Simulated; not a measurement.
## Deforming LaMg

```
La Mg
1.0
     3.97752    0.00000    0.00000
     0.00000    3.97752    0.00000
     0.00000    0.00000    3.97752
La Mg
1 1
Direct
  0.50000 0.50000 0.50000
  0.00000 0.00000 0.00000
```

Atoms are numbered in the order listed.

Structure from Materials Project entry mp-1104 (possibly hypothetical), not relaxed further.

Spin–orbit coupling is left out, though it moves levels of the heavy atoms by tenths of an eV or more.

Method: DFT, PBEsol, all-electron LAPW, scalar-relativistic.

Settings: a Γ-centred 8×8×8 k mesh, Fermi–Dirac smearing of 0.08 eV, basis error target 0.25 meV/atom, no spin polarisation.

The unchanged cell is at -1.61 GPa, so energy changes include a term −P ΔV where the volume moves.

In a metal, stresses and small energies carry noise from the k mesh.

x, y and z are the Cartesian axes of the cell as listed; fractional coordinates follow a strain, and an engineering shear is twice the off-diagonal strain component.

With this change (x and y strained by +1.5 %, z held), what becomes of the energy and stress?

Energy change +12 meV/atom; stress change (xx, yy, zz, yz, xz, xy) -0.93, -0.93, -0.70, 0.00, 0.00, 0.00 GPa, compression positive.

With xy engineering shear strain of +1 %: energy change under 1 meV/atom; stress change (xx, yy, zz, yz, xz, xy) 0.00, 0.00, 0.00, 0.00, 0.00, -0.33 GPa, compression positive.

With this change (atom 1 (La) moved by (0.0000, 0.0000, 0.0500) Å), what becomes of the energy and stress and forces?

Energy change +2 meV/atom; stress change (xx, yy, zz, yz, xz, xy) 0.02, 0.02, 0.01, 0.00, 0.00, 0.00 GPa, compression positive; change of the force on La1 (0.000, 0.000, -0.135) eV/Å.

What force constant does this one finite step give for La1 along its displacement (all its periodic images move with it)?

k = −ΔF·u/|u|² = 2.71 eV/Å², so the force pulls the atom back.

Timing: 4 timed runs behind this (inputs of 2 atoms) took 15 to 28 s of wall time each, on one thread (processor not recorded). The program was a development build.
